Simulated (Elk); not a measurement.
# Band structure of MgSe

```
Mg Se
1.0
     0.00000    2.96893    2.96893
     2.96893    0.00000    2.96893
     2.96893    2.96893    0.00000
Mg Se
1 1
Direct
  0.00000 0.00000 0.00000
  0.75000 0.75000 0.75000
```

Atoms are numbered in the order listed.

The conventional cell has a = 5.938 Å, b = 5.938 Å, c = 5.938 Å, α = 90.00°, β = 90.00°, γ = 90.00°. Mg (atom 1) is surrounded by 4 Se at 2.57 Å. Se (atom 2) has 4 Mg at 2.57 Å as nearest neighbours.

The cell is the one relaxed in the Materials Project (mp-13031), not relaxed further here; entries there can be hypothetical.

Theory: Elk 11.2.3 with local patches, DFT, PBE, all-electron APW+lo, Dirac cores, scalar-relativistic bands.

Numerical set-up: a Γ-centred 7×7×7 k mesh, Fermi–Dirac smearing of 0.0136 eV, R·Kmax = 8 on the mean sphere radius, lmax = 10, no spin polarisation; local orbitals for empty d or f shells were added to the species files; no run of a second program bears this one out, and levels, gaps and moments can depend on Elk's basis and start.

Points in fractions of the reciprocal vectors of this cell: Γ (0, 0, 0), X (-0.5, -0.5, 0), U (-0.375, -0.375, 0.25), K (-0.375, 0, 0.375), L (0, 0, 0.5), W (-0.5, -0.25, 0.25). The path joins them by straight lines in the order Γ–X–U–K–Γ–L–W–X; legs that retrace an earlier one aren't tabulated. Energies are in eV from the top of the valence band.

List the levels at U between -5 and 5 eV.

-2.64, -1.93, -0.88, 4.32.

List the levels at X between -5 and 5 eV.

-2.94, -1.11 (×2), 3.45, 4.91.

List the levels at Γ between -5 and 5 eV.

0.00 (×3), 2.67.

What is the band gap?

2.67 eV, direct at Γ.

What is the character of the state at the top of the valence band on the path?

Se p 62 %, Mg d 2 % inside the spheres, with 34 % between them (or in higher l).

What is the character of the state at the bottom of the conduction band on the path?

Se s 21 %, Mg s 15 % inside the spheres, with 64 % between them (or in higher l).

Kohn–Sham gaps of semilocal functionals usually fall short of measured ones.

The Elk run behind this (2 atoms in its input) took 50 s (wall time) on one thread of Intel Xeon Platinum 8488C (Sapphire Rapids). The command was `OMP_NUM_THREADS=1 elk`. The host was shared with other jobs, which can slow a run.
